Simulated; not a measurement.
Crystal: NiS.

```
CELL_PARAMETERS angstrom
3.42500 0.00000 0.00000
-1.71250 2.96614 0.00000
0.00000 0.00000 5.34000
ATOMIC_POSITIONS crystal
Ni 0.00000 0.00000 0.50000
Ni 0.00000 0.00000 0.00000
S 0.66667 0.33333 0.75000
S 0.33333 0.66667 0.25000
```

```yaml
Program: an electronic-structure code
Task: single point
Functional: PBE
Potentials_or_basis: built-in PAW
Cutoff: "420 eV (not typed: the program's choice for these potentials)"
k_mesh: 9 × 9 × 5
Occupations: fermi-dirac, width 0.05 eV
Spin: collinear spin, ferromagnetic start
Starting_moments: "[1.0, 1.0, 0.0, 0.0] μB"
```

On this cell: pressure -1.7 GPa; largest force under 0.003 eV/Å; net moment 0.00 μB per cell; band gap on the k mesh none (metal or under the smearing width).

The same run follows on a disturbed copy (atoms moved at random, drawn with an rms of 0.05 Å):

```
Ni S
1.0
     3.42500    0.00000    0.00000
    -1.71250    2.96614    0.00000
     0.00000    0.00000    5.34000
Ni S
2 2
Direct
  0.99100 0.98771 0.49404
  0.99879 0.00227 0.99957
  0.64771 0.32092 0.75287
  0.33334 0.67724 0.24887
```

Question: What changes?

Answer: The energy (extrapolated to zero smearing) moves by +3.6 meV/atom; pressure -1.5 GPa; largest force 0.254 eV/Å; net moment 0.00 μB per cell; band gap on the k mesh none (metal or under the smearing width).

Forces in eV/Å, atoms in the order of the input:
```
Ni  -0.063  0.086  0.202
Ni  -0.093 -0.006 -0.070
S    0.147  0.152 -0.142
S    0.009 -0.231  0.010
```

Stress tensor (GPa, compression positive):
```
-0.25 -0.03 -0.14
-0.03 -0.19 -0.04
-0.14 -0.04 -3.95
```

Caveats: the starting moments weren't kept.

Time and hardware: of two timed runs behind this (PBE single point; inputs of 4 atoms), the shorter took 7.7 s of wall time and the longer 79 s, on one thread of Intel Xeon at 2.3 GHz. Launch command: `dft run input.yaml --threads 1 --pin off --max-ram 3584MiB --backend cpu --events-out ev --progress --plain --runs-dir out`. The hosts were shared with other jobs. The program was a development build.
